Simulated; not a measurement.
TaRu: the effect of functional

TaRu:

```
Ta Ru
1.0
     2.99068    0.00000    0.00000
     0.00000    2.99068    0.00000
     0.00000    0.00000    3.31982
Ta Ru
1 1
Direct
  0.50000 0.50000 0.50000
  0.00000 0.00000 0.00000
```

The cell isn't the ideal one: volume scaled by 0.94.

Alike in all runs:

| Item | Value |
| --- | --- |
| Program | unnamed code |
| Task | single point |
| Potentials or basis | all-electron LAPW, scalar-relativistic |
| Cutoff | 288 eV (chosen from the basis error) |
| Basis error allowed | 0.001 eV/atom |
| k mesh | 9 × 9 × 8 |
| Occupations | fermi-dirac, width 0.05 eV |
| Spin | no spin polarisation |

| functional | pressure (GPa) |
| --- | --- |
| LDA | 6.8 |
| PBEsol | ? |
| r2SCAN | 17.5 |

Problem. What does the run with functional PBEsol give?

Solution. Pressure 12.8 GPa.

Time and hardware: 3 timed runs behind this (inputs of 2 atoms) took 37 to 41 s of wall time each, on one thread of AMD EPYC 7R43 (Zen 3). The hosts were shared, and the program was a development build.
